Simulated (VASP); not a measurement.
# GeSe (Fm-3m) in VASP: further runs, part 3 of 3

VASP 6.6.1. The steps go on from the part before.

**5. Born charges, r2SCAN**

INCAR

```
ALGO = Normal
EDIFF = 1E-8
ENCUT = 900
ISIF = 2
ISMEAR = -1
LASPH = F
LCALCEPS = T
LCHARG = F
LMIXTAU = T
LREAL = F
LWAVE = F
METAGGA = R2SCAN
NELECT = 19.0
NELM = 60
PREC = Accurate
SIGMA = 0.1
```

KPOINTS

```
k-points
0
Gamma
  8 8 8
```

POSCAR

```
GeSe
1.0
    0.0000000000      2.8084536552      2.8084536552
    2.8084536552      0.0000000000      2.8084536552
    2.8084536552      2.8084536552      0.0000000000
Se Ge
1 1
Direct
    0.5000000000      0.5000000000      0.5000000000
    0.0000000000      0.0000000000      0.0000000000
```

Potentials or basis: VASP PAW PBE potentials, release 64 (Se, Ge_h).

Launch:

```
$ cat potpaw_PBE.64/Se/POTCAR potpaw_PBE.64/Ge_h/POTCAR > POTCAR
$ mpirun -np 1 vasp_std > vasp.out
```

OUTCAR:

```text
EDIFF = 1E-8
   ENCUT = 900
   ISIF = 2
   ISMEAR = -1
   LASPH = F
   LREAL = F
   METAGGA = R2SCAN
   NELECT = 19.0
   NELM = 60
   PREC = Accurate
     LASPH = .TRUE.)

 ion  position               nearest neighbor table
   1  0.500  0.500  0.500-
   2  0.000  0.000  0.000-

  LATTYP: Found a face centered cubic cell.
 ALAT       =     5.6169073104

  Lattice vectors:

 A1 = (   0.0000000000,   2.8084536552,   2.8084536552)
 A2 = (   2.8084536552,   0.0000000000,   2.8084536552)
 A3 = (   2.8084536552,   2.8084536552,   0.0000000000)

Analysis of symmetry for initial positions (statically):
=====================================================================
 Subroutine PRICEL returns:
 Original cell was already a primitive cell.

 Routine SETGRP: Setting up the symmetry group for a
 face centered cubic supercell.

 Subroutine GETGRP returns: Found 48 space group operations
 (whereof 48 operations were pure point group operations)
 out of a pool of 48 trial point group operations.

The static configuration has the point symmetry O_h .
[... 172 lines left out ...]
      2     -20.7403      2.00000
      3     -20.7338      2.00000
      4     -20.7338      2.00000
      5     -20.7338      2.00000
      6     -10.0101      2.00000
      7       0.0982      2.00000
      8       3.0330      1.99996
      9       3.0330      1.99996
     10       3.0330      1.99996
     11      10.0667      0.00000
     12      10.0669      0.00000
     13      10.0669      0.00000
[... 354 lines left out ...]
  band No.  band energies     occupation
      1     -20.7454      2.00000
      2     -20.7415      2.00000
      3     -20.7320      2.00000
      4     -20.7307      2.00000
      5     -20.7288      2.00000
      6      -8.3846      2.00000
      7      -3.6705      2.00000
      8       1.2153      2.00000
      9       1.7179      2.00000
     10       4.4855      0.04810
     11       6.6783      0.00000
     12       9.3089      0.00000
     13      10.0412      0.00000

 [... further k-points ...]

------------------------ aborting loop because EDIFF is reached ----------------------------------------

  FORCE on cell =-STRESS in cart. coord.  units (eV):
  Direction    XX          YY          ZZ          XY          YZ          ZX
  --------------------------------------------------------------------------------------
  -------------------------------------------------------------------------------------
  Total      -12.0960104    -12.0960104    -12.0960104     -0.0000000      0.0000000      0.0000000
  in kB     -437.4424782   -437.4424782   -437.4424782     -0.0000000      0.0000000      0.0000000
  external PRESSURE =    -437.4424782 kB  Pullay stress =       0.0000000 kB

 VOLUME and BASIS-vectors are now :
 -----------------------------------------------------------------------------
  energy-cutoff  :      900.00
  volume of cell :       44.30
      direct lattice vectors                 reciprocal lattice vectors
     0.000000000  2.808453655  2.808453655    -0.178033915  0.178033915  0.178033915
     2.808453655  0.000000000  2.808453655     0.178033915 -0.178033915  0.178033915
     2.808453655  2.808453655  0.000000000     0.178033915  0.178033915 -0.178033915

 POSITION                                       TOTAL-FORCE (eV/Angst)
 -----------------------------------------------------------------------------------
      2.80845      2.80845      2.80845         0.000000      0.000000     -0.000000
      0.00000      0.00000      0.00000        -0.000000     -0.000000      0.000000
 -----------------------------------------------------------------------------------
    total drift:                                0.000000     -0.000000     -0.000000

  FREE ENERGIE OF THE ION-ELECTRON SYSTEM (eV)
  ---------------------------------------------------
  free  energy   TOTEN  =       -33.0372567067 eV

  energy  without entropy=      -33.0050966529  energy(sigma->0) =      -33.02117668
```

OSZICAR:

```text
N       E                     dE             d eps       ncg     rms          rms(c)
DAV:   1     0.121859463623E+03    0.12186E+03   -0.13919E+04   754   0.267E+03
DAV:   2    -0.223112107408E+02   -0.14417E+03   -0.14133E+03   789   0.532E+02
DAV:   3    -0.354635164607E+02   -0.13152E+02   -0.12921E+02   974   0.136E+02
[... 19 lines left out ...]
DAV:  23    -0.330372566500E+02   -0.35445E-07   -0.24313E-09   392   0.519E-04    0.543E-05
DAV:  24    -0.330372566755E+02   -0.25552E-07   -0.37356E-10   407   0.254E-04    0.384E-05
DAV:  25    -0.330372567016E+02   -0.26073E-07   -0.10045E-10   397   0.147E-04    0.915E-06
DAV:  26    -0.330372567150E+02   -0.13373E-07   -0.70799E-11   407   0.146E-04    0.961E-06
DAV:  27    -0.330372567067E+02    0.83005E-08   -0.16917E-11   397   0.821E-05
   1 F= -.33037257E+02 E0= -.33021177E+02  d E =-.321601E-01
```

Run time: 11 min. Hardware: 1 thread of AMD EPYC, shared host; peak memory 0.34 GiB.

These settings aren't checked as converged (typed here: LASPH = no; NELECT = 19): the numbers below hold their error.

What came out:

| Property | Result |
| --- | --- |
| Band gap on the k mesh | none (metal or under the smearing width) |

Caveat: the cell is charged against a uniform background, so pressure and absolute levels hang on convention; the PAW data sets were made with another functional, which shifts forces and pressure a little.

**6. G0W0 quasiparticle levels, PBE**

POSCAR is that of step 5.

INCAR.step1

```
SYSTEM = GeSe
PREC = Accurate
ENCUT = 450
EDIFF = 1E-8
ISMEAR = 0
SIGMA = 0.01
LREAL = .FALSE.
LASPH = .TRUE.
NELM = 100
ALGO = Normal
LWAVE = .TRUE.
LCHARG = .FALSE.
GGA = PE
```

INCAR.step2

```
SYSTEM = GeSe
PREC = Accurate
ENCUT = 450
EDIFF = 1E-8
ISMEAR = 0
SIGMA = 0.01
LREAL = .FALSE.
LASPH = .TRUE.
NELM = 1
ALGO = Exact
LWAVE = .TRUE.
LCHARG = .FALSE.
GGA = PE
NBANDS = 275
LOPTICS = .TRUE.
ISTART = 1
```

INCAR.step3

```
SYSTEM = GeSe
PREC = Accurate
ENCUT = 450
EDIFF = 1E-8
ISMEAR = 0
SIGMA = 0.01
LREAL = .FALSE.
LASPH = .TRUE.
ALGO = EVGW0
LWAVE = .FALSE.
LCHARG = .FALSE.
GGA = PE
NELMGW = 1
NBANDS = 275
ENCUTGW = 260
NOMEGA = 48
PRECFOCK = Fast
ISTART = 1
NBANDSGW = 18
```

KPOINTS

```
Automatic mesh
0
G
  4 4 4
  0 0 0
```

Potentials or basis: VASP PAW PBE potentials, release 64 (Se_GW, Ge_d_GW).

Launch:

```
$ cat potpaw_PBE.64/Se_GW/POTCAR potpaw_PBE.64/Ge_d_GW/POTCAR > POTCAR
$ cp INCAR.step1 INCAR
$ mpirun -np 1 vasp_std > vasp.out
$ cp INCAR.step2 INCAR
$ mpirun -np 1 vasp_std > vasp.out
$ cp INCAR.step3 INCAR
$ mpirun -np 1 vasp_std > vasp.out
```

OUTCAR:

```text
SYSTEM = GeSe
   PREC = Accurate
   ENCUT = 450
   EDIFF = 1E-8
   ISMEAR = 0
   LREAL = .FALSE.
   LASPH = .TRUE.
   GGA = PE
   NELMGW = 1
   ENCUTGW = 260
   PRECFOCK = Fast
   ISTART = 1

 Found      8 irreducible k-points:

 Following reciprocal coordinates:
            Coordinates               Weight
  0.000000  0.000000  0.000000      1.000000
  0.250000  0.000000  0.000000      8.000000
  0.500000  0.000000  0.000000      4.000000
  0.250000  0.250000  0.000000      6.000000
  0.500000  0.250000  0.000000     24.000000
 -0.250000  0.250000  0.000000     12.000000
   k-points           NKPTS =      8   k-points in BZ     NKDIM =     64   number of bands    NBANDS=    275
   number of dos      NEDOS =    301   number of ions     NIONS =      2
   total plane-waves  NPLWV =  21952
   dimension x,y,z NGX =    28 NGY =   28 NGZ =   28
   dimension x,y,z NGXF=    56 NGYF=   56 NGZF=   56
   ions per type =               1   1
   NGX,Y,Z   is equivalent  to a cutoff of  11.72, 11.72, 11.72 a.u.
   NGXF,Y,Z  is equivalent  to a cutoff of  23.44, 23.44, 23.44 a.u.
 SYSTEM =  GeSe
   PREC   = accura    normal or accurate (medium, high low for compatibility)
   ISTART =      1    job   : 0-new  1-cont  2-samecut
   ICHARG =      0    charge: 1-file 2-atom 10-const
   ISPIN  =      1    spin polarized calculation?
   LNONCOLLINEAR =      F non collinear calculations
   LSORBIT =      F    spin-orbit coupling
   LASPH  =      T    aspherical Exc in radial PAW
   ENCUT  =  450.0 eV  33.07 Ry    5.75 a.u.   6.87  6.87  6.87*2*pi/ulx,y,z
   NELM   =     60;   NELMIN=  2; NELMDL=  0     # of ELM steps
   EDIFF  = 0.1E-07   stopping-criterion for ELM
   LREAL  =      F    real-space projection
   EDIFFG = 0.1E-06   stopping-criterion for IOM
   NSW    =      0    number of steps for IOM
   IBRION =     -1    ionic relax: 0-MD 1-quasi-New 2-CG
   NFREE  =      0    steps in history (QN), initial steepest desc. (CG)
   ISIF   =      0    stress and relaxation
   ISYM   =      3    0-nonsym 1-usesym 2-fastsym
   POTIM  = 0.5000    time-step for ionic-motion
   TEBEG  =    0.0;   TEEND  =   0.0 temperature during run
   PSTRESS=    0.0 pullay stress
   NELECT =      20.0000    total number of electrons
   NUPDOWN=      -1.0000    fix difference up-down
   EMIN   =  10.00;   EMAX   =-10.00  energy-range for DOS
   EFERMI =   0.00;   METHOD = LEGACY
   ISMEAR =     0;   SIGMA  =   0.01  broadening in eV -4-tet -1-fermi 0-gaus
   EFERMI_NEDOS =   21; number of points for ismear=-14 and -15
   IALGO  =     38    algorithm
   IMIX   =      4    mixing-type and parameters
     AMIX     =   0.40;   BMIX     =  1.00
     AMIX_MAG =   1.60;   BMIX_MAG =  1.00
  volume/ion in A,a.u.               =      22.15       149.49
  Fermi-wavevector in a.u.,A,eV,Ry     =   1.255859  2.373230 21.458864  1.577182
  Thomas-Fermi vector in A             =   2.389595
   LORBIT       =      0    0 simple, 1 ext, 2 COOP (PROOUT), +10 PAW based schemes
   GGA     = PE    functional components
   LHFCALC =     T    Hartree Fock is set to
   PRECFOCK=fast      Normal, Fast or Accurate (Low or Medium for compatibility)
   ENCUT4O =  -1.0   cutoff for four orbital integrals eV
   NKREDX  =     1    reduce k-point grid by
   NKREDY  =     1    reduce k-point grid by
   NKREDZ  =     1    reduce k-point grid by
   AEXX    =    1.0000 exact exchange contribution
   HFSCREEN=    0.0000 screening length (either q_TF or 0.3 A-1)
   HFSCREENC=   0.0000 screening length for correlation (either q_TF or 0.3 A-1)
   ENCUTFOCK=  -1.0 apply spherical cutoff to Coloumb kernel
   IVDW    =     0    specifies the selected vdW correction
   LEPSILON=     F    determine dielectric tensor
   LRPA    =     F    only Hartree local field effects (RPA)
   LRPAFORCE           =     F    calculate RPA forces
   ENCUTGW             = 260.0    cutoff for response function in eV
   ENCUTGWSOFT         = 208.0    soft cutoff for Coulomb kernel in GW response function in eV
   ENCUTLF             =  -1.0    cutoff for local field effects
   NELMGW              =     1    number of iterations in solving QP/BSE equation
   NELMHF              =     1    number of iterations in the inner HF iteration
   NKREDLFX            =     1    NKREDLFY  =   1   NKREDLFZ  =   1
 non-spin polarized calculation
 Gauss-broadening in eV      SIGMA  =   0.01
  energy-cutoff  :      450.00
  volume of cell :       44.30
 maximum number of plane-waves:       982
  NGX = 16; NGY = 16; NGZ = 16
   NGX = 13   NGY = 13   NGZ = 13
 maximum number of plane-waves:       444

 QP shifts <psi_nk| G(iteration)W_0 |psi_nk>: iteration 1
 for sc-GW calculations column KS-energies equals QP-energies in previous step
 and V_xc(KS)=  KS-energies - (<T + V_ion + V_H > + <T+V_H+V_ion>^1  + <V_x>^1)

 k-point   1 :       0.0000    0.0000    0.0000
  band No.  KS-energies  QP-energies   sigma(KS)   V_xc(KS)     V^pw_x(r,r')   Z            occupation Imag(sigma)

      1     -21.0764     -23.5800     -27.1249     -23.1249     -38.1288       0.6259       2.0000       0.3668
      2     -21.0764     -23.5800     -27.1249     -23.1249     -38.1288       0.6259       2.0000       0.3668
      3     -21.0728     -23.5598     -27.1109     -23.1176     -38.0891       0.6228       2.0000       0.3563
      4     -21.0728     -23.5598     -27.1109     -23.1176     -38.0891       0.6228       2.0000       0.3563
      5     -21.0728     -23.5598     -27.1109     -23.1176     -38.0891       0.6228       2.0000       0.3563
      6     -10.7753     -11.0262     -12.3199     -11.9203     -19.6073       0.6281       2.0000       1.1937
[... 10 lines left out ...]
     17      12.5438      12.3447     -10.7292     -10.4615      -5.2533       0.7440       0.0000      -0.4484
     18      12.5438      12.3447     -10.7292     -10.4615      -5.2533       0.7440       0.0000      -0.4484

 k-point   2 :       0.2500    0.0000    0.0000
  band No.  KS-energies  QP-energies   sigma(KS)   V_xc(KS)     V^pw_x(r,r')   Z            occupation Imag(sigma)

      1     -21.0776     -23.5821     -27.1226     -23.1213     -38.1234       0.6259       2.0000       0.3711
      2     -21.0776     -23.5821     -27.1226     -23.1213     -38.1234       0.6259       2.0000       0.3711
      3     -21.0713     -23.5611     -27.1154     -23.1215     -38.0947       0.6234       2.0000       0.3565
      4     -21.0713     -23.5611     -27.1154     -23.1215     -38.0947       0.6234       2.0000       0.3565
      5     -21.0713     -23.5611     -27.1154     -23.1215     -38.0947       0.6234       2.0000       0.3565
      6     -10.1922     -10.4740     -12.5742     -12.1321     -19.5731       0.6374       2.0000       1.0744
[... 10 lines left out ...]
     17      16.1802      15.9929     -11.1752     -10.9272      -4.5498       0.7553       0.0000      -0.9226
     18      16.1802      15.9929     -11.1752     -10.9272      -4.5498       0.7553       0.0000      -0.9226

 k-point   3 :       0.5000    0.0000    0.0000
  band No.  KS-energies  QP-energies   sigma(KS)   V_xc(KS)     V^pw_x(r,r')   Z            occupation Imag(sigma)

      1     -21.0792     -23.5776     -27.1196     -23.1175     -38.1169       0.6243       2.0000       0.3764
      2     -21.0792     -23.5776     -27.1196     -23.1175     -38.1169       0.6243       2.0000       0.3764
      3     -21.0720     -23.5640     -27.1140     -23.1188     -38.0919       0.6238       2.0000       0.3587
      4     -21.0685     -23.5606     -27.1212     -23.1289     -38.1016       0.6242       2.0000       0.3556
      5     -21.0685     -23.5606     -27.1212     -23.1289     -38.1016       0.6242       2.0000       0.3556
      6      -9.3081      -9.6272     -13.1573     -12.6570     -19.7090       0.6378       2.0000       0.8484
[... 10 lines left out ...]
     17      15.5896      15.3818     -10.0463      -9.7632      -3.8175       0.7340       0.0000      -0.5723
     18      16.1914      15.9476      -9.9887      -9.6572      -3.5261       0.7355       0.0000      -0.7385

 k-point   4 :       0.2500    0.2500    0.0000
  band No.  KS-energies  QP-energies   sigma(KS)   V_xc(KS)     V^pw_x(r,r')   Z            occupation Imag(sigma)

      1     -21.0810     -23.5792     -27.1139     -23.1145     -38.1182       0.6247       2.0000       0.3783
      2     -21.0746     -23.5693     -27.1171     -23.1217     -38.1083       0.6244       2.0000       0.3623
      3     -21.0746     -23.5693     -27.1171     -23.1217     -38.1083       0.6244       2.0000       0.3623
      4     -21.0697     -23.5627     -27.1184     -23.1252     -38.0965       0.6243       2.0000       0.3557
      5     -21.0697     -23.5627     -27.1184     -23.1252     -38.0965       0.6243       2.0000       0.3557
      6     -10.0150     -10.3081     -12.6801     -12.2153     -19.5789       0.6306       2.0000       1.0231
[... 10 lines left out ...]
     17      13.7820      13.5794      -9.9860      -9.7141      -4.0390       0.7450       0.0000      -0.5230
     18      14.4930      14.4012      -9.7902      -9.6694      -3.8756       0.7598       0.0000      -0.5789

 k-point   5 :       0.5000    0.2500    0.0000
  band No.  KS-energies  QP-energies   sigma(KS)   V_xc(KS)     V^pw_x(r,r')   Z            occupation Imag(sigma)

      1     -21.0826     -23.5753     -27.1025     -23.1092     -38.1089       0.6242       2.0000       0.3817
      2     -21.0762     -23.5802     -27.1254     -23.1249     -38.1260       0.6259       2.0000       0.3714
      3     -21.0729     -23.5595     -27.1083     -23.1178     -38.0874       0.6231       2.0000       0.3581
      4     -21.0681     -23.5679     -27.1205     -23.1285     -38.0994       0.6262       2.0000       0.3553
      5     -21.0681     -23.5679     -27.1205     -23.1285     -38.0994       0.6262       2.0000       0.3553
      6      -9.1741      -9.5049     -13.2487     -12.7332     -19.7246       0.6417       2.0000       0.8294
[... 10 lines left out ...]
     17      16.9019      16.6909     -10.0444      -9.7592      -3.5188       0.7396       0.0000      -0.7571
     18      17.2450      17.0421     -10.8431     -10.5708      -4.1885       0.7451       0.0000      -0.8864

 k-point   6 :      -0.2500    0.2500    0.0000
  band No.  KS-energies  QP-energies   sigma(KS)   V_xc(KS)     V^pw_x(r,r')   Z            occupation Imag(sigma)

      1     -21.0789     -23.5762     -27.1194     -23.1186     -38.1207       0.6242       2.0000       0.3758
      2     -21.0789     -23.5762     -27.1194     -23.1186     -38.1207       0.6242       2.0000       0.3758
      3     -21.0701     -23.5631     -27.1175     -23.1241     -38.0963       0.6243       2.0000       0.3564
      4     -21.0701     -23.5631     -27.1175     -23.1241     -38.0963       0.6243       2.0000       0.3564
      5     -21.0701     -23.5631     -27.1175     -23.1241     -38.0963       0.6243       2.0000       0.3564
      6      -9.4415      -9.7600     -13.0351     -12.5341     -19.6465       0.6358       2.0000       0.8905
[... 10 lines left out ...]
     17      15.3524      15.2152     -10.4297     -10.2467      -4.2436       0.7504       0.0000      -0.6760
     18      16.9284      16.7220     -10.4287     -10.1482      -3.8317       0.7356       0.0000      -0.7913

 [... further k-points ...]
```

Wall time 4.5 min (1 thread of Intel Xeon 6975P-C (Granite Rapids), shared host); peak memory 0.76 GiB.

These settings aren't checked as converged: the numbers below hold their error.

What came out:

```yaml
Band_gap_on_the_k_mesh_mean-field_level: 0.14 eV, direct
Quasiparticle_gap: 0.18 eV
Least_direct_quasiparticle_gap: 0.18 eV
```

Caveat: the k mesh is coarse (spacing up to 0.48 Å⁻¹), so the values aren't converged; the cutoff is under 1.25 times the usual one of these potentials, so pressure, stress and relaxed cells hold a basis-set (Pulay) error; bands, screening cutoff and mesh are small and nothing is extrapolated, so the quasiparticle values aren't converged.

**7. The reference run**

An earlier run on the cell as given: functional PBE; potentials or basis VASP PAW PBE potentials, release 64 (Se, Ge_d); cutoff 520 eV; k mesh 8 × 8 × 8; occupations fermi-dirac, width 0.05 eV; no spin polarisation.

* Pressure: 1.5 GPa
* Band gap on the k mesh: 0.14 eV, direct
